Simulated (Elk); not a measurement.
# A series in volume per atom on MgSe

All-electron APW+lo DFT of a crystal at fixed atoms; charges and moments inside the muffin-tin spheres and between them, moments signed along the start. The results are calculated, by Elk 11.2.3 patched.

Cell of the first row (space group F-43m, No. 216):
```
MgSe
1.0
      0.0000     2.9083     2.9083
      2.9083     0.0000     2.9083
      2.9083     2.9083     0.0000
Mg Se
1 1
Direct
  0.00000 0.00000 0.00000
  0.75000 0.75000 0.75000
```

Settings of every row: method all-electron APW+lo; functional PBE; relativity scalar; k mesh 7x7x7; filling fermi-dirac; smearing width 0.0136 eV; radius times cutoff 8; density cutoff 16 1/bohr; wave l max 10; potential l max 7; inner l max 3; radial mesh scale 2; empty states per atom 8; radial step 4; loop limit 120; point nuclei yes; added local orbitals Mg d.

Atom:
```csv
element,start moment (sign of the seed field),sphere radius (Å)
Mg,0,1.1324
Se,0,1.233
```

Limits: the cell comes from a prototype or a list of computed structures and needn't be the stable phase.

```csv
row,volume per atom (Å³),interstitial charge (electrons)
1,24.6,3.0681
2,25.123,3.0964
3,25.646,3.1232
4,25.908,3.1360
5,26.17,3.1486
6,26.431,3.1608
7,26.693,?
8,27.216,3.1956
9,27.74,3.2174
```

Question: what interstitial charge should row 7 give?

Worked fit of interstitial charge. Take t = volume per atom − 26, in Å³. The shown rows have t = -1.4, -0.877, -0.354, -0.092, 0.17, 0.431, 1.216, 1.74. Least squares give interstitial charge = 3.14048 + 0.0483 × t − 0.002381 × t² electrons; a straight line predicts inner rows, each left out in turn, worse (root mean square 0.0019 against 0.00011 electrons). The rows lie off it by -0.0001, 0.0001, 0.0001, 0.0000, 0.0000, -0.0001, -0.0001, 0.0001. The withheld row has t = 0.693, so the fit gives 3.14048 + 0.0483 × (0.693) − 0.002381 × (0.693)² = 3.1728 electrons.

The calculation gave 3.1727 electrons. The fit lies 0.0001 electrons (0.067 % of the column's range) above it, one unit of the last digit.

Timing: 9 timed runs behind this (inputs of 2 atoms) took 31 to 71 s of wall time each (median 34 s), on one thread of Arm Neoverse N1 or Intel Xeon Platinum 8488C (Sapphire Rapids). Launch command: `OMP_NUM_THREADS=1 elk`. The hosts were shared with other jobs, which can slow a run.
